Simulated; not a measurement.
Runs of the program on Te2Mo. The cell holds a slab with vacuum, 12 atoms: a = 3.561 Å, b = 3.561 Å, c = 38.990 Å, α = 90.00°, β = 90.00°, γ = 120.00°.

```csv
task,level,U,cell,hubbard projectors,double counting,gap on the mesh (eV),largest force (eV/Å)
single point,PBEsol+U,Mo d U = 4 eV,as given,ortho-atomic (the default),fll (the default),1.12,(a)
relaxation of cell and atoms,BLYP,-,relaxed,-,-,1.17,0.01
single point,PBEsol+U,Mo d U = 3 eV,as given,ortho-atomic (the default),fll (the default),1.12,0.23
single point,PBEsol,-,as given,-,-,1.09,(b)
single point,PBEsol+U,Mo d U = 2 eV,as given,ortho-atomic (the default),fll (the default),1.12,0.21
```

Alike in all rows: potentials or basis built-in PAW; no spin polarisation; k mesh 7 × 7 × 1; cutoff (eV) 420; smearing fermi-dirac 0.05 eV.

**Question.** Estimate the missing entries.

**Answer.** (a) 0.25; (b) 0.18.

Caveats: odd divisions of the mesh miss points on the zone boundary, where band edges often lie, so the gap on the mesh can be too wide; spin-orbit coupling is left out, which moves the levels of the heavy elements; the PAW data sets come from PBE, with cores solved anew for the run's functional, which leaves a small shift of forces and pressure; the U is typed as a test and isn't derived for this compound (some runs); the plane-wave basis is chosen anew once the cell has moved, so the energies of steps on either side of that aren't comparable (some runs).

A k mesh can miss the band edges, and the runs leave out spin-orbit coupling on Mo, Te.

Runs at the PBE level aren't shown here.

Wall times with 12 atoms in the input: PBEsol single point, 6.3 s; PBEsol+U single point (3 runs), 8.2 to 8.6 s each; BLYP cell relaxation, 3.6 min. They ran on 4 threads of Arm Neoverse V2. Launch command: `dft run input.yaml --threads 4 --pin off --max-ram 11264MiB --backend cpu --events-out ev --progress --plain --runs-dir out`. The times give a sense of scale, and aren't a controlled comparison. The hosts were shared, and the program was a development build.
